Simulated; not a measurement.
# GaAgSeS: the band gap up the ladder of functionals

An exercise on one series of results from a longer session: the logs are not shown, and one member is left open.

Program: an electronic-structure code. PAW datasets, plane waves. (Simulation; spin polarisation is off.)

## The system as given

The cell was relaxed beforehand with r2SCAN.

It is monoclinic, Cc (No. 9); a = 8.309 Å, b = 8.326 Å, c = 6.714 Å, β = 127.3° in the conventional setting, 23.10 Å³ an atom. Ga has 2 S at 2.30 Å and 2 Se at 2.41 Å; Ag has 2 S at 2.53–2.55 Å and 2 Se at 2.66–2.69 Å; Se has 2 Ga at 2.41 Å and 2 Ag at 2.66–2.69 Å; S has 2 Ga at 2.30 Å and 2 Ag at 2.53–2.55 Å.

The structure in full:

```cif
data_structure
_symmetry_space_group_name_H-M 'P 1'
_symmetry_Int_Tables_number 1
_cell_length_a 5.8812
_cell_length_b 5.8812
_cell_length_c 6.7141
_cell_angle_alpha 115.322
_cell_angle_beta 115.322
_cell_angle_gamma 90.115
_cell_volume 184.83
loop_
_atom_site_label
_atom_site_type_symbol
_atom_site_fract_x
_atom_site_fract_y
_atom_site_fract_z
_atom_site_occupancy
Ga1 Ga 0.49096 0.24908 0.49908 1
Ga2 Ga 0.24908 0.49096 0.99908 1
Ag1 Ag 0.02868 0.74314 0.50125 1
Ag2 Ag 0.74314 0.02868 0.00125 1
Se1 Se 0.59708 0.87078 0.25408 1
Se2 Se 0.87078 0.59708 0.75408 1
S1 S 0.16376 0.36652 0.24560 1
S2 S 0.36652 0.16376 0.74560 1
```

Set-up of the first run:

Input file input.yaml:

```yaml
crystal:
  lattice:
    - [4.1544850668, -4.1628317856, 0.0064342187]
    - [4.1544850668, 4.1628317856, 0.0064342187]
    - [-4.0733866938, 0.0, 5.3372402002]
  atoms:
    - { symbol: Ga, position: [0.490959431, 0.2490804806, 0.4990796095] }
    - { symbol: Ga, position: [0.2490804806, 0.490959431, -0.0009203905] }
    - { symbol: Ag, position: [0.0286839049, 0.7431367463, 0.5012489914] }
    - { symbol: Ag, position: [0.7431367463, 0.0286839049, 1.0012489914] }
    - { symbol: Se, position: [0.5970832916, 0.8707767934, 0.2540754295] }
    - { symbol: Se, position: [0.8707767934, 0.5970832916, 0.7540754295] }
    - { symbol: S, position: [0.1637609831, 0.3665183692, 0.2455959695] }
    - { symbol: S, position: [0.3665183692, 0.1637609831, 0.7455959695] }
kpoints:
  mp_grid: { grid: [6, 6, 6] }
  band_path:
    path:
      - [[0.0, 0.0, 0.0], [1.132741997632e-19, 4.878684524072e-20, -0.5], [-0.349349446628, 0.349349446628, -0.5]]
      - [[0.349349446628, 0.650650553372, -0.5], [0.5, 0.5, -0.5], [0.0, 0.0, 0.0], [-0.5, 0.5, 9.157212267759e-19]]
      - [[1.0815060596e-17, 0.5, -0.5], [0.0, 0.0, 0.0], [-1.104028662158e-17, 0.5, 3.662111296943e-17]]
    npoints: 10
hamiltonian:
  xc: pbe
scf:
  occupations: { method: fermi_dirac, width: 0.02 }
  n_extra_bands: 6
output:
  forces: true
  stress: true
  eigenvalues: true
  write_density: true
  write_potential: true
  elf: true
  volumetric_format: npy
```

Command:

```console
$ dft run input.yaml --threads 4 --pin off --max-ram 5529MiB --backend cpu --events-out ev --progress --plain --runs-dir out
```

Among the steps run: PBE bands along the symmetry lines; r2SCAN; HSE06; PBE+SOC; Single point with PBE0.

One table of the session follows, with a row left open; its other results are not shown here.

| level | gap (eV) |
| --- | --- |
| PBE | 0.72 |
| r2SCAN | 1.19 |
| HSE06 | 1.80 |
| PBE+SOC | 0.70 |
| PBE0 | ? |

Q: Estimate the row for PBE0 from the others.

As computed: gap (eV): 2.43. In the column «gap (eV)» it is the highest.

Meshes: PBE 6×6×6, r2SCAN 6×6×6, HSE06 4×4×4, PBE+SOC 6×6×6, PBE0 4×4×4

The gap runs from 0.70 eV (PBE+SOC) to 2.43 eV (PBE0). Against HSE06, PBE is short by 1.08 eV, at 40 % of it, and r2SCAN 66 %. PBE0 lies 0.63 eV above HSE06, which differs from it by screening the long-range exchange.

Limits of these values: Warnings in the runs' records: stress exchange threshold loose, stress scf threshold loose.

Cost: 5 timed runs behind this (inputs of 8 atoms) took 34 s to 5.5 min of wall time each (median 3.7 min), on 4 threads of Arm Neoverse V1. Among them: PBE band structure, 34 s; r2SCAN single point, 48 s; PBE0 single point, 5.2 min; HSE06 single point, 5.5 min. This isn't a like-for-like benchmark. The hosts were shared, and the program was a development build.
